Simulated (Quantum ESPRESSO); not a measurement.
# Sn (Fd-3m) in Quantum ESPRESSO: settings compared, part 2 of 2

Quantum ESPRESSO 7.5.

### Step 3. Equation of state, OLYP+D4

File run.py:

```python
import numpy as np
from ase.calculators.espresso import Espresso, EspressoProfile
from ase import Atoms

atoms = Atoms(['Sn', 'Sn'],
              cell=[[0.0, 3.2333428, 3.2333428], [3.2333428, 0.0, 3.2333428], [3.2333428, 3.2333428, 0.0]],
              scaled_positions=[[0.75, 0.75, 0.75], [0.5, 0.5, 0.5]],
              pbc=True)

input_data = {
    'control': {'calculation': 'scf', 'prefix': 'pwscf', 'outdir': './tmp', 'tprnfor': True, 'tstress': True, 'disk_io': 'nowf'},
    'system': {'ecutwfc': 72.0, 'nbnd': 21, 'input_dft': 'XC-000I-000I-110L-131L-000I-000I', 'occupations': 'smearing', 'smearing': 'fd', 'degauss': 0.00367493},
    'electrons': {'conv_thr': 4e-10, 'electron_maxstep': 120, 'mixing_beta': 0.5},
}
pseudopotentials = {'Sn': 'Sn.upf'}
profile = EspressoProfile(command='pw.x', pseudo_dir='pseudo')
dft = Espresso(profile=profile, input_data=input_data, pseudopotentials=pseudopotentials, kpts=(7, 7, 7), koffset=(0, 0, 0))
from ase.calculators.mixing import SumCalculator
from dftd4.ase import DFTD4
d4 = DFTD4(method='olyp')
atoms.calc = SumCalculator([dft, d4])

from ase.eos import EquationOfState
from ase.units import GPa
cell, v, e = atoms.cell.copy(), [], []
for x in [0.94, 0.96, 0.98, 1.0, 1.02, 1.04, 1.06]:
    atoms.set_cell(cell * x ** (1 / 3), scale_atoms=True)
    v.append(atoms.get_volume() / len(atoms))
    e.append(atoms.get_potential_energy() / len(atoms))
    print(f'V {v[-1]:.6f} A^3/atom  E {e[-1]:.8f} eV/atom')
v0, e0, b0 = EquationOfState(v, e, eos='birchmurnaghan').fit()
print(f'V0 {v0:.5f} A^3/atom  E0 {e0:.6f} eV/atom  B0 {b0 / GPa:.2f} GPa')
```

Potentials or basis: PseudoDojo 0.4.1 SR PBE standard.

Run with:

```
OMP_NUM_THREADS=1 python run.py
```

Standard output:

```text
V 31.774821 A^3/atom  E -2154.23645715 eV/atom
V 32.450881 A^3/atom  E -2154.25352916 eV/atom
V 33.126941 A^3/atom  E -2154.26551732 eV/atom
V 33.803001 A^3/atom  E -2154.27299478 eV/atom
V 34.479061 A^3/atom  E -2154.27648515 eV/atom
V 35.155121 A^3/atom  E -2154.27638342 eV/atom
V 35.831181 A^3/atom  E -2154.27315022 eV/atom
V0 34.79708 A^3/atom  E0 -2154.276853 eV/atom  B0 41.00 GPa
```

espresso.pwi:

```text
&CONTROL
   calculation      = 'scf'
   tstress          = .true.
   tprnfor          = .true.
   outdir           = './tmp'
   prefix           = 'pwscf'
   disk_io          = 'nowf'
   pseudo_dir       = 'pseudo'
/
&SYSTEM
   nbnd             = 21
   ecutwfc          = 72.0
   occupations      = 'smearing'
   degauss          = 0.00367493
   smearing         = 'fd'
   input_dft        = 'XC-000I-000I-110L-131L-000I-000I'
   ntyp             = 1
   nat              = 2
   ibrav            = 0
/
&ELECTRONS
   electron_maxstep = 120
   conv_thr         = 4e-10
   mixing_beta      = 0.5
/
&IONS
/
&CELL
/
&FCP
/
&RISM
/
ATOMIC_SPECIES
Sn 118.71 Sn.upf

K_POINTS automatic
7 7 7  0 0 0

CELL_PARAMETERS angstrom
0.00000000000000 3.29675777816655 3.29675777816655
3.29675777816655 0.00000000000000 3.29675777816655
3.29675777816655 3.29675777816655 0.00000000000000

ATOMIC_POSITIONS angstrom
Sn 4.9451366672 4.9451366672 4.9451366672  
Sn 3.2967577782 3.2967577782 3.2967577782
```

espresso.pwo:

```text
This program is part of the open-source Quantum ESPRESSO suite
     for quantum simulation of materials; please cite
         "P. Giannozzi et al., J. Phys.:Condens. Matter 21 395502 (2009);
         "P. Giannozzi et al., J. Phys.:Condens. Matter 29 465901 (2017);
         "P. Giannozzi et al., J. Chem. Phys. 152 154105 (2020);
     in publications or presentations arising from this work. More details at

Warning: card &CELL ignored
Warning: card &FCP ignored
Warning: card &RISM ignored

     IMPORTANT: XC functional enforced from input :
     Exchange-correlation= XC-000I-000I-110L-131L-000I-000I
                           (   0   0 110 131   0   0   0)
     Any further DFT definition will be discarded
     Please, verify this is what you really want

     Message from routine setup:
     using ibrav=0 with symmetry is DISCOURAGED, use correct ibrav instead

     G-vector sticks info
     --------------------
     sticks:   dense  smooth     PW     G-vecs:    dense   smooth      PW
     Sum        1531    1531    439                39957    39957    6183

     Using Slab Decomposition

     bravais-lattice index     =            0
     lattice parameter (alat)  =       8.8105  a.u.
     unit-cell volume          =     483.6016 (a.u.)^3
     number of atoms/cell      =            2
     number of atomic types    =            1
     number of electrons       =        28.00
     number of Kohn-Sham states=           21
     kinetic-energy cutoff     =      72.0000  Ry
     charge density cutoff     =     288.0000  Ry
     scf convergence threshold =      4.0E-10
[... 94 lines left out ...]
     estimated scf accuracy    <       0.02595727 Ry
[... 50 lines left out ...]
     iteration #  9     ecut=    72.00 Ry     beta= 0.50
     Davidson diagonalization with overlap
     ethr =  1.63E-12,  avg # of iterations =  2.9

     End of self-consistent calculation

          k = 0.0000 0.0000 0.0000 (  5029 PWs)   bands (ev):

   -14.2094 -14.2094 -14.2094 -14.1608 -14.1608 -13.8953 -13.8953 -13.8953
   -13.8949 -13.8949  -2.4780   6.9140   7.8122   7.8122   7.8122   9.9454
     9.9454   9.9454  13.6226  15.5616  15.5617

          k = 0.1010 0.1010-0.1010 (  4984 PWs)   bands (ev):
[... 85 lines left out ...]
   -14.2637 -14.2539 -14.1364 -14.1090 -14.0307 -14.0231 -13.9810 -13.9549
   -13.8318 -13.8222   0.3108   0.5856   5.0573   5.5781   9.0044   9.8480
    14.3946  14.5365  15.8342  16.8511  17.9854

          k = 0.4041 0.2020 0.0000 (  4989 PWs)   bands (ev):

   -14.2497 -14.2481 -14.1753 -14.1078 -14.0711 -14.0092 -13.9491 -13.9203
   -13.8418 -13.8404  -1.2952   2.6724   5.4502   6.3264   9.9635  10.0822
    11.8862  12.7638  14.7888  16.4602  16.8168

          k =-0.2020-0.4041 0.6061 (  5002 PWs)   bands (ev):
[... 13 lines left out ...]
   -14.2716 -14.2610 -14.1178 -14.0609 -14.0480 -14.0207 -14.0163 -13.9709
   -13.8252 -13.8147   0.0490   0.9094   4.7452   5.4576  10.1075  11.6433
    12.4489  12.5057  15.4851  16.4640  18.2568

     the Fermi energy is     7.7869 ev

!    total energy              =    -316.58138088 Ry
     estimated scf accuracy    <          7.5E-11 Ry
     smearing contrib. (-TS)   =      -0.00011304 Ry
     internal energy E=F+TS    =    -316.58126784 Ry

     The total energy is F=E-TS. E is the sum of the following terms:
     one-electron contribution =    -147.25364650 Ry
     hartree contribution      =      89.83885001 Ry
     xc contribution           =     -89.69333820 Ry
     ewald contribution        =    -169.47313314 Ry

     convergence has been achieved in   9 iterations

     Forces acting on atoms (cartesian axes, Ry/au):

     atom    1 type  1   force =     0.00000000    0.00000000    0.00000000
     atom    2 type  1   force =    -0.00000000   -0.00000000   -0.00000000

     Total force =     0.000000     Total SCF correction =     0.000000

     Computing stress (Cartesian axis) and pressure

          total   stress  (Ry/bohr**3)                   (kbar)     P=       19.58
   0.00013312   0.00000000  -0.00000000           19.58        0.00       -0.00
   0.00000000   0.00013312  -0.00000000            0.00       19.58       -0.00
  -0.00000000  -0.00000000   0.00013312           -0.00       -0.00       19.58

=------------------------------------------------------------------------------=
   JOB DONE.
=------------------------------------------------------------------------------=
```

What came out:

```
Equilibrium volume                      : 34.80 Å³/atom
Bulk modulus                            : 41 GPa
Pressure derivative of the bulk modulus : 5.1
```

Energy against volume, from the lowest point:
```
volume (Å³/atom)  energy (meV/atom)
          31.775              40.03
          32.451              22.96
          33.127              10.97
          33.803               3.49
          34.479               0.00
          35.155               0.10
          35.831               3.33
```

Caveat: the potentials were made for another functional, which shifts forces and pressure. Zero-point motion and thermal expansion aren't in these numbers.

### Step 4. Equation of state, PW86PBE+D4

run.py: that of step 3 with these lines changed.

```diff
@@ -2,8 +2,9 @@
 from ase.calculators.espresso import Espresso, EspressoProfile
+import spglib
 from ase import Atoms
+from ase.io import read
 
-atoms = Atoms(['Sn', 'Sn'],
-              cell=[[0.0, 3.2333428, 3.2333428], [3.2333428, 0.0, 3.2333428], [3.2333428, 3.2333428, 0.0]],
-              scaled_positions=[[0.75, 0.75, 0.75], [0.5, 0.5, 0.5]],
-              pbc=True)
+atoms = read('Sn.cif')
+cell, pos, num = spglib.standardize_cell((atoms.cell[:], atoms.get_scaled_positions(), atoms.numbers), to_primitive=True, symprec=1e-4)
+atoms = Atoms(numbers=num, cell=cell, scaled_positions=pos, pbc=True)
 
@@ -11,3 +12,3 @@
     'control': {'calculation': 'scf', 'prefix': 'pwscf', 'outdir': './tmp', 'tprnfor': True, 'tstress': True, 'disk_io': 'nowf'},
-    'system': {'ecutwfc': 72.0, 'nbnd': 21, 'input_dft': 'XC-000I-000I-110L-131L-000I-000I', 'occupations': 'smearing', 'smearing': 'fd', 'degauss': 0.00367493},
+    'system': {'ecutwfc': 72.0, 'nbnd': 21, 'input_dft': 'pw86pbe', 'occupations': 'smearing', 'smearing': 'fd', 'degauss': 0.00367493},
     'electrons': {'conv_thr': 4e-10, 'electron_maxstep': 120, 'mixing_beta': 0.5},
@@ -19,3 +20,3 @@
 from dftd4.ase import DFTD4
-d4 = DFTD4(method='olyp')
+d4 = DFTD4(method='pw86pbe')
 atoms.calc = SumCalculator([dft, d4])
```

File Sn.cif:

```cif
data_Sn
_cell_length_a 6.46668560
_cell_length_b 6.46668560
_cell_length_c 6.46668560
_cell_angle_alpha 90.00000000
_cell_angle_beta 90.00000000
_cell_angle_gamma 90.00000000
_space_group_name_H-M_alt 'Fd-3m'
_space_group_name_Hall 'F 4d 2 3 -1d'
_space_group_IT_number 227
loop_
_space_group_symop_operation_xyz
'x,y,z'
'-y+1/4,x+1/4,z+1/4'
'-x,-y+1/2,z+1/2'
'y+3/4,-x+1/4,z+3/4'
'x,-y,-z'
'-y+1/4,-x+3/4,-z+3/4'
'-x,y+1/2,-z+1/2'
'y+3/4,x+3/4,-z+1/4'
'z,x,y'
'z+1/4,-y+1/4,x+1/4'
'z+1/2,-x,-y+1/2'
'z+3/4,y+3/4,-x+1/4'
'-z,x,-y'
'-z+3/4,-y+1/4,-x+3/4'
'-z+1/2,-x,y+1/2'
'-z+1/4,y+3/4,x+3/4'
'y,z,x'
'x+1/4,z+1/4,-y+1/4'
'-y+1/2,z+1/2,-x'
'-x+1/4,z+3/4,y+3/4'
'-y,-z,x'
'-x+3/4,-z+3/4,-y+1/4'
'y+1/2,-z+1/2,-x'
'x+3/4,-z+1/4,y+3/4'
'-x+1/4,-y+1/4,-z+1/4'
'y,-x,-z'
'x+1/4,y+3/4,-z+3/4'
'-y+1/2,x,-z+1/2'
'-x+1/4,y+1/4,z+1/4'
'y,x+1/2,z+1/2'
'x+1/4,-y+3/4,z+3/4'
'-y+1/2,-x+1/2,z'
'-z+1/4,-x+1/4,-y+1/4'
'-z,y,-x'
'-z+3/4,x+1/4,y+3/4'
'-z+1/2,-y+1/2,x'
'z+1/4,-x+1/4,y+1/4'
'z+1/2,y,x+1/2'
'z+3/4,x+1/4,-y+3/4'
'z,-y+1/2,-x+1/2'
'-y+1/4,-z+1/4,-x+1/4'
[... 89 lines left out ...]
'-z+1/4,x+1/4,y+1/4'
'-z,-y+1/2,x+1/2'
'z+3/4,-x+1/4,y+3/4'
'z,y,x'
'z+1/4,x+1/4,-y+1/4'
'z+1/2,-y+1/2,-x'
'-y+3/4,-z+1/4,-x+3/4'
'-x+1/2,-z,y+1/2'
'y+1/4,-z+3/4,x+3/4'
'x+1/2,-z+1/2,-y'
'y+3/4,z+1/4,-x+3/4'
'x,z+1/2,y+1/2'
'-y+1/4,z+3/4,x+3/4'
'-x,z,-y'
'x+1/2,y+1/2,z'
'-y+3/4,x+3/4,z+1/4'
'-x+1/2,-y,z+1/2'
'y+1/4,-x+3/4,z+3/4'
'x+1/2,-y+1/2,-z'
'-y+3/4,-x+1/4,-z+3/4'
'-x+1/2,y,-z+1/2'
'y+1/4,x+1/4,-z+1/4'
'z+1/2,x+1/2,y'
'z+3/4,-y+3/4,x+1/4'
'z,-x+1/2,-y+1/2'
'z+1/4,y+1/4,-x+1/4'
'-z+1/2,x+1/2,-y'
'-z+1/4,-y+3/4,-x+3/4'
'-z,-x+1/2,y+1/2'
'-z+3/4,y+1/4,x+3/4'
'y+1/2,z+1/2,x'
'x+3/4,z+3/4,-y+1/4'
'-y,z,-x'
'-x+3/4,z+1/4,y+3/4'
'-y+1/2,-z+1/2,x'
'-x+1/4,-z+1/4,-y+1/4'
'y,-z,-x'
'x+1/4,-z+3/4,y+3/4'
'-x+3/4,-y+3/4,-z+1/4'
'y+1/2,-x+1/2,-z'
'x+3/4,y+1/4,-z+3/4'
'-y,x+1/2,-z+1/2'
'-x+3/4,y+3/4,z+1/4'
'y+1/2,x,z+1/2'
'x+3/4,-y+1/4,z+3/4'
'-y,-x,z'
'-z+3/4,-x+3/4,-y+1/4'
'-z+1/2,y+1/2,-x'
'-z+1/4,x+3/4,y+3/4'
'-z,-y,x'
'z+3/4,-x+3/4,y+1/4'
'z,y+1/2,x+1/2'
'z+1/4,x+3/4,-y+3/4'
'z+1/2,-y,-x+1/2'
'-y+3/4,-z+3/4,-x+1/4'
'-x+1/2,-z+1/2,y'
'y+1/4,-z+1/4,x+1/4'
'x+1/2,-z,-y+1/2'
'y+3/4,z+3/4,-x+1/4'
'x,z,y'
'-y+1/4,z+1/4,x+1/4'
'-x,z+1/2,-y+1/2'
loop_
_atom_site_label
_atom_site_type_symbol
_atom_site_symmetry_multiplicity
_atom_site_Wyckoff_symbol
_atom_site_fract_x
_atom_site_fract_y
_atom_site_fract_z
_atom_site_occupancy
Sn1 Sn 8 a 0.2500000000 0.2500000000 0.2500000000 1
```

Run with:

```
OMP_NUM_THREADS=1 python run.py
```

Results (log left out):

| Quantity | Value |
| --- | --- |
| Equilibrium volume | 37.00 Å³/atom (rough: see the caveat) |
| Bulk modulus | 35 GPa (rough) |

Energy against volume, from the lowest point:
| volume (Å³/atom) | energy (meV/atom) |
| --- | --- |
| 31.775 | 106.17 |
| 32.451 | 75.95 |
| 33.127 | 51.49 |
| 33.803 | 32.19 |
| 34.479 | 17.47 |
| 35.155 | 6.91 |
| 35.831 | 0.00 |

Caveat: the potentials were made for another functional, which shifts forces and pressure; the minimum lies near or beyond the end of the volumes run.

### Step 5. Overview

| level | V0 of scaled cells (Å³/atom) | B0 (GPa) |
| --- | --- | --- |
| BP86+D4 | 34.70 | 43 |
| OLYP+D4 | 34.80 | 41 |
| PW86PBE+D4 | - | - |

Alike in all rows: task equation of state; potentials or basis PseudoDojo 0.4.1 SR PBE standard; no spin polarisation; cell as given; k mesh 7 × 7 × 7; cutoff (eV) 980; smearing fermi-dirac 0.05 eV.

Caveats: the potentials were made for another functional, which shifts forces and pressure; the minimum lies near or beyond the end of the volumes run (some runs).

Absolute energies hang on the potentials; compare differences alone.
